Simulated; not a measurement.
LDA, PBE, PBEsol and r²SCAN on HfRu

```
CELL_PARAMETERS angstrom
3.22500 0.00000 0.00000
0.00000 3.22500 0.00000
0.00000 0.00000 3.22500
ATOMIC_POSITIONS crystal
Hf 0.00000 0.00000 0.00000
Ru 0.50000 0.50000 0.50000
```

Atoms are numbered in the order listed.

The cell is COD entry 1523508, as deposited and not checked against the literature; nothing was relaxed.

No spin–orbit coupling, which matters for the heavy atoms here.

One fixed cell is solved with several functionals by LAPW (all electrons), scalar-relativistically. A positive pressure means that the functional wants a larger cell.

Sampling and basis: a Γ-centred 11×11×11 k mesh, Fermi–Dirac smearing of 0.08 eV, basis error target 0.5 meV/atom, no spin polarisation.

(1) Order the settings by the pressure that they give at this fixed cell, lowest first.
A. PBEsol
B. LDA
C. r²SCAN
D. PBE

## Answers

(1) B (-8.23 GPa), A (-3.03 GPa), C (1.13 GPa), D (4.42 GPa).

Cost: 4 timed runs behind this (inputs of 2 atoms) took 12 to 44 s of wall time each, on one thread of AMD EPYC 9R45 (Zen 5), where recorded. Some hosts were shared with other jobs. The program was a development build.
